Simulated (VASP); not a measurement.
# BAs, self-consistent run: which settings are enough?

BAs, P1 (no. 1), 2 atoms in the cell. PBE; PAW potentials As, B (PBE set). VASP 6.6.1. The atoms are moved at random off their ideal places.

Wanted: energy within 1 meV/atom; forces within 0.005 eV/Å; pressure within 0.1 GPa.

POSCAR:
```
BAs
1.0
    0.0000000000      2.3885000000      2.3885000000
    2.3885000000      0.0000000000      2.3885000000
    2.3885000000      2.3885000000      0.0000000000
As B
1 1
Direct
    0.7537530000      0.7443340000      0.7520710000
    0.0061660000     -0.0069410000      0.0032180000
```

## FFT grids and symmetry tolerance typed by hand

| FFT grids and symmetry tolerance typed by hand | Energy less reference (meV/atom) | Forces, largest deviation (eV/Å) | Pressure (GPa) | SCF iterations | Time (s) |
|---|---|---|---|---|---|
| default | 0.0 | 0.0000 | 3.43 | 13 | 12 |
| NGX, NGY, NGZ = 30, 30, 30 | 0.0 | 0.0000 | 3.43 | 13 | 31 |
| NGX, NGY, NGZ = 18, 18, 18 | 0.0 | 0.0001 | 3.43 | 13 | 10 |
| NGX, NGY, NGZ = 16, 16, 16 | 0.0 | 0.0001 | 3.44 | 13 | 6.0 |
| NGX, NGY, NGZ = 14, 14, 14 | -0.5 | 0.0002 | 3.45 | 13 | 5.3 |
| NGXF, NGYF, NGZF = 34, 34, 34 | 0.0 | 0.0001 | 3.43 | 13 | 12 |
| NGXF, NGYF, NGZF = 68, 68, 68 | 0.0 | 0.0000 | 3.43 | 13 | 13 |
| SYMPREC = 0.001 | 0.0 | 0.0000 | 3.43 | 13 | 12 |
| SYMPREC = 1e-08 | 0.0 | 0.0000 | 3.43 | 13 | 12 |
| EWALD_CUTOFF = 2.0 | -375.8 | 0.0264 | -11.81 | 13 | 12 |
| EWALD_CUTOFF = 8.0 | 0.0 | 0.0000 | 3.43 | 13 | 12 |

Chosen: NGX, NGY, NGZ = 16, 16, 16, the fastest of those that stay within half of the tolerance.

## The input

INCAR:
```
SYSTEM = BAs
  ALGO = Normal
  EDIFF = 1E-7
  ENCUT = 400
  ISIF = 2
  ISMEAR = 0
  LASPH = .True.
  LCHARG = .False.
  LREAL = .False.
  LWAVE = .False.
  NELM = 100
  NGX = 16
  NGY = 16
  NGZ = 16
  PREC = Accurate
  SIGMA = 0.02
```

KPOINTS:
```
k-points
0
Gamma
  8 8 8
```

Commands:
```
cat potpaw_PBE.64/As/POTCAR potpaw_PBE.64/B/POTCAR > POTCAR
mpirun -np 1 vasp_std > vasp.out
```

The chosen input took VASP 6.6.1 6.0 s on 1 core (Intel Xeon 6975P-C (Granite Rapids)), a shared host.

## An input that fails: an FFT grid typed too coarse

It runs to its end, but against the unchanged starting input it is off by 224.6 meV/atom in the energy, 0.0893 eV/Å in the forces, 2.12 GPa in the pressure.

Changes against the starting input:
```
+ NGX = 8
+ NGY = 8
+ NGZ = 8
```
